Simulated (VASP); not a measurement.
CaCl2:

```
Ca Cl
1.0
     6.40524    0.00000    0.00000
     0.00000    6.40524    0.00000
     0.00000    0.00000    4.18433
Ca Cl
2 4
Cartesian
  0.0000 0.0000 0.0000
  3.2026 3.2026 2.0922
  1.2605 5.1447 2.0922
  1.9421 1.9421 0.0000
  5.1447 1.2605 2.0922
  4.4631 4.4631 0.0000
```

The cell comes from a database or a generator and needn't be the stable form of this composition.

```yaml
Program: VASP 6.6.1
Task: relaxation of cell and atoms
Functional: BLYP
Potentials_or_basis: VASP PAW PBE potentials, release 64 (Ca_sv, Cl)
Cutoff: 600 eV
k_mesh: 3 × 3 × 5
Occupations: fermi-dirac, width 0.05 eV
Spin: no spin polarisation
```

At the start: pressure 2.0 GPa; volume 28.61 Å³/atom.

Task: How do energy, volume and symmetry change on relaxing?

Result: Over 5 steps the energy falls by 9.8 meV/atom and the volume is 30.28 Å³/atom (+5.8 %); space group P4_2/mnm (No. 136, to 0.05 Å).

The path:
| step | energy change (eV) | largest force (eV/Å) | pressure (GPa) | volume (Å³) |
| --- | --- | --- | --- | --- |
| 1 | 0.0000 | 0.0333 | 1.96 | 171.67 |
| 2 | -0.0567 | 0.0317 | 0.15 | 180.53 |
| 3 | -0.0571 | 0.0370 | 0.00 | 181.35 |
| 4 | -0.0579 | 0.0245 | 0.00 | 181.45 |
| 5 | -0.0586 | 0.0006 | 0.01 | 181.67 |

Final structure:
```xyz
6
Lattice="6.5468 0.0000 0.0000 0.0000 6.5468 0.0000 0.0000 0.0000 4.2386" Properties=species:S:1:pos:R:3 pbc="T T T"
Ca    0.0000    0.0000    0.0000
Ca    3.2734    3.2734    2.1193
Cl    1.2857    5.2611    2.1193
Cl    1.9877    1.9877    0.0000
Cl    5.2611    1.2857    2.1193
Cl    4.5591    4.5591    0.0000
```

Caveat: the PAW data sets were made with another functional, which shifts forces and pressure a little.

Time and hardware: the BLYP cell relaxation behind this (6 atoms in its input) took 4.2 min of wall time on one MPI rank of Intel Xeon Platinum 8488C (Sapphire Rapids). Launch command: `mpirun -np 1 vasp_std > vasp.out`. The host was shared, so the time is rough.
